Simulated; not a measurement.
# ZrOs: levels along high-symmetry lines

```
Zr Os
1.0
     3.27649    0.00000    0.00000
     0.00000    3.27649    0.00000
     0.00000    0.00000    3.27649
Zr Os
1 1
Cartesian
  1.6382 1.6382 1.6382
  0.0000 0.0000 0.0000
```

Atom numbers follow the list: Zr1, Os2.

Conventional cell: a = 3.276 Å, b = 3.276 Å, c = 3.276 Å, α = 90.00°, β = 90.00°, γ = 90.00°. Around Zr (atom 1) lie 8 Os at 2.84 Å. Around Os (atom 2) lie 8 Zr at 2.84 Å.

Structure from Materials Project entry mp-11541 (possibly hypothetical), not relaxed further.

No spin–orbit coupling, which matters for the heavy atoms here.

The calculation used DFT, r2SCAN, all-electron LAPW, scalar-relativistic.

Sampling and basis: a Γ-centred 11×11×11 k mesh, Fermi–Dirac smearing of 0.05 eV, basis error target 0.25 meV/atom, no spin polarisation.

Points in fractions of the reciprocal vectors of this cell: Γ (0, 0, 0), X (0, 0.5, 0), M (0.5, 0.5, 0), R (0.5, 0.5, 0.5). The path joins them by straight lines in the order Γ–X–M–Γ–R–X–R–M; legs that retrace an earlier one aren't tabulated. Energies are in eV from the Fermi level.

Q: Is there a gap?

A: none: bands cross the Fermi level, a metal.

Q: List the levels between -20 and 5.5 eV at the symmetry points.

A: 
Γ: -8.32, -5.24 (×2), -1.68 (×3), 2.43 (×2), 5.38 (×3)
X: -4.91, -3.61, -3.49, -1.83 (×2), -0.97, -0.80, 1.09 (×2), 1.21, 3.58
M: -5.94, -5.14, -3.44 (×2), 0.71, 0.78, 1.11 (×2), 3.00, 5.34
R: -3.11 (×3), -2.20 (×3), 0.82 (×2), 4.15

Time and hardware: the run behind this (2 atoms in its input) took 39 s of wall time on one thread (processor not recorded). The program was a development build.
